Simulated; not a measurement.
**GaSe: random displacements**

Level of theory: DFT PBEsol, scalar-relativistic, plane waves, PAW. Cutoff 420 eV, Γ-centred 6×6×6 k-points, Gaussian smearing of 0.05 eV. The mesh is coarse. No spin polarisation. Energies are free energies at this smearing, counted from the undisturbed cell; pressure is positive in compression.

The starting cell (as given, not relaxed at this level):

```yaml
crystal:
  lattice:
    - [1.88709, 1.08951, 8.70470]
    - [-1.88709, 1.08951, 8.70470]
    - [0.00000, -2.17902, 8.70470]
  atoms:
    - { symbol: Ga, position: [0.95319, 0.95319, 0.95319] }
    - { symbol: Ga, position: [0.04646, 0.04646, 0.04646] }
    - { symbol: Se, position: [0.24233, 0.24233, 0.24233] }
    - { symbol: Se, position: [0.42403, 0.42403, 0.42403] }
```

The cell holds layers and no dispersion correction was added, so their binding is poorly described.

The atoms are displaced (Å, in the unstrained cell):

```
atom ux uy uz
 Ga1   0.279   0.088   0.128
 Ga2  -0.680  -0.225   0.271
 Se3   0.280  -0.120  -0.629
 Se4   0.122   0.257   0.229
```

Strain (Voigt, engineering shear): (0.0010, -0.0422, -0.0564, -0.0215, -0.0459, 0.0033).

(1) What are the energy change, the stress and the forces?

## Answers

(1) ΔE = 2051.5 meV/atom; stress (xx, yy, zz, yz, xz, xy; compression positive) (33.81, 9.64, 23.23, -18.52, -32.48, 18.69) GPa.
```tsv
atom	Fx (eV/Å)	Fy	Fz
Ga1	-0.47	-0.19	-1.97
Ga2	20.21	10.75	-19.88
Se3	-0.06	0.07	2.82
Se4	-19.69	-10.63	19.03
```

Cost: 1 run of about 0.84 core-minutes, on Intel Xeon Processor @ 2.50GHz (Skylake/Cascade Lake) (shared hosts).